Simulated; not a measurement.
# AgCl: energy less free atoms and pressure against volume scale

Periodic Kohn-Sham DFT of a crystal at fixed atoms, scaled to volume_scale times the given cell; pressure positive in compression, energy less spherical unpolarised free atoms, largest_vzz the field gradient of largest size among the nuclei. The results are calculated, by an electronic-structure code.

The cell before it is scaled or strained (space group Cmcm, No. 63):
```
CELL_PARAMETERS angstrom
1.87090 -5.55660 0.00000
1.87090 5.55660 0.00000
0.00000 0.00000 3.92400
ATOMIC_POSITIONS crystal
Ag 0.39656 0.60344 0.75000
Ag 0.60344 0.39656 0.25000
Cl 0.86545 0.13455 0.25000
Cl 0.13455 0.86545 0.75000
```

Settings of every row: method all-electron LAPW; functional PBE; relativity scalar; k mesh 9x9x8; filling fermi-dirac; smearing width 0.03 eV; basis error target 1 meV/atom; nucleus gaussian.

Atom start moment: 0 on all atoms.

Limits: the cell comes from a prototype or a list of computed structures and needn't be the stable phase.

```
row  volume scale  V (Å³/atom)  energy less free atoms (eV/atom)  pressure (GPa)
  1          0.94       19.173                           -2.6191           5.721
  2          0.96       19.581                           -2.6317           4.213
  3          0.98       19.989                           -2.6407           2.879
  4          0.99       20.193                           -2.6439            2.27
  5             1       20.397                                 ?               ?
  6          1.01       20.601                           -2.6483            1.16
  7          1.02       20.805                           -2.6494           0.654
  8          1.04       21.213                           -2.6499           -0.27
  9          1.06        21.62                           -2.6481          -1.087
```

Question: what energy less free atoms and pressure should row 5 give?

Worked fit of energy less free atoms. Take u = (V_r/V)^(2/3) − 1 with V_r = 20.397 Å³ an atom, which is twice the finite (Eulerian) strain; such expansions in the strain, on which the Birch-Murnaghan equation of state is built, carry the rest volume and the bulk modulus. The shown rows have u = 0.04212, 0.02759, 0.01356, 0.00672, -0.00661, -0.01312, -0.02581, -0.03808. Least squares give energy less free atoms = −2.64646 + 0.3239 × u + 7.542 × u² + 4.5 × u³ eV/atom; a parabola predicts inner rows, each left out in turn, worse (root mean square 8.2e-05 against 4.1e-05 eV/atom). All shown rows lie on it to the printed digit. Its lowest point lies at u = -0.0219, or V = 21.09 Å³ an atom, and the curvature there gives the bulk modulus at fixed shape and fractions, B = (4/9)(1 + u)² E″(u)/V = 46.8 GPa. Letting shape and atoms relax would as a rule lower it, by much in layered, chain or molecular crystals. The withheld row has u = 0, so the fit gives −2.64646 + 0.3239 × (0) + 7.542 × (0)² + 4.5 × (0)³ = -2.6465 eV/atom.

The calculation gave -2.6465 eV/atom. The fit meets it to the printed digit.

Worked fit of pressure. Take u = (V_r/V)^(2/3) − 1 with V_r = 20.397 Å³ an atom, which is twice the finite (Eulerian) strain; such expansions in the strain, on which the Birch-Murnaghan equation of state is built, carry the rest volume and the bulk modulus. The shown rows have u = 0.04212, 0.02759, 0.01356, 0.00672, -0.00661, -0.01312, -0.02581, -0.03808. Least squares give pressure = 1.6985 + 83.216 × u + 277.42 × u² + 340 × u³ GPa; a parabola predicts inner rows, each left out in turn, worse (root mean square 0.0055 against 0.00051 GPa). All shown rows lie on it to the printed digit. The pressure vanishes at u = -0.0220, or V = 21.09 Å³ an atom, and there the bulk modulus at fixed shape and fractions is B = −V dP/dV = (2/3)(1 + u) dP/du = 46.6 GPa. Letting shape and atoms relax would as a rule lower it, by much in layered, chain or molecular crystals. The withheld row has u = 0, so the fit gives 1.6985 + 83.216 × (0) + 277.42 × (0)² + 340 × (0)³ = 1.698 GPa.

The calculation gave 1.698 GPa. The fit meets it to the printed digit.

Time and hardware: 9 timed runs behind this (inputs of 4 atoms) took 74 to 99 s of wall time each (median 82 s), on one thread of Intel Xeon Platinum 8375C (Ice Lake) or Intel Xeon Platinum 8488C (Sapphire Rapids). Launch command: `dft run input.yaml --threads 1 --pin off --max-ram 6144MiB --backend cpu --events-out ev --progress --plain --runs-dir out`. The hosts were shared, and the program was a development build.
